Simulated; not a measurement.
**Polymorphs of SrPd₅**

Method: DFT PBE, scalar-relativistic, plane waves, PAW. All cells share a 420 eV cutoff and Γ-centred k meshes spaced at most 0.3 Å⁻¹ (0.19 for metals, 2π included).

These are static lattice energies at zero pressure. Larger cells and other orderings weren't all tried, so the list isn't exhaustive. For metals, differences of a few meV/atom aren't resolved. No run is spin-polarised.

```tsv
#	started from	space group	atoms	V (Å³/atom)	ΔE (meV/atom)	gap on mesh (eV)
1	database cell	P6/mmm (No. 191)	6	19.1	0	0.00
2	sites of a reported Be5Au cell	F-43m (No. 216)	6	18.5	104	0.00
```

The lowest structure: Space group P6/mmm (No. 191), hexagonal, a = 5.462 Å, c = 4.432 Å. Around Sr lie 6 Pd at 3.15 Å and 12 Pd at 3.52 Å; Pd on Wyckoff site c (2 atoms of the primitive cell) has 6 Pd at 2.72 Å, 3 Pd at 3.15 Å and 3 Sr at 3.15 Å; Pd on Wyckoff site g (3 atoms of the primitive cell) has 8 Pd at 2.72–2.73 Å. Its energy against the elements is -0.37 eV/atom. The zero of energy is the lowest elemental structures computed at the same level; no fitted shifts are applied.

```
Sr Pd
1.0
     5.46157    0.00000    0.00000
    -2.73079    4.72986    0.00000
     0.00000    0.00000    4.43205
Sr Pd
1 5
Direct
  0.00000 0.00000 0.00000
  0.33333 0.66667 0.00000
  0.66667 0.33333 0.00000
  0.50000 0.00000 0.50000
  0.50000 0.50000 0.50000
  0.00000 0.50000 0.50000
```

The second: Space group F-43m (No. 216), cubic, a = 7.629 Å. Around Sr lie 16 Pd at 3.16–3.30 Å; Pd on Wyckoff site e (4 atoms of the primitive cell) has 6 Pd at 2.68–2.71 Å, 3 Pd at 3.16 Å and 3 Sr at 3.16 Å; Pd on Wyckoff site d (1 atom of the primitive cell) is coordinated by 12 Pd at 3.16 Å and 4 Sr at 3.30 Å.

Timing: 6 of the runs behind this took 2.9 to 74 s of wall time each (median 11 s), on 1 to 2 threads of Intel Xeon 6975P-C (Granite Rapids) or Intel Xeon Platinum 8488C (Sapphire Rapids), where recorded. Launch command of the longest: `dft run input.yaml --threads 1 --pin off --max-ram 2560MiB --backend cpu --events-out ev --progress --plain --runs-dir out`. Some hosts were shared, and the program was a development build.
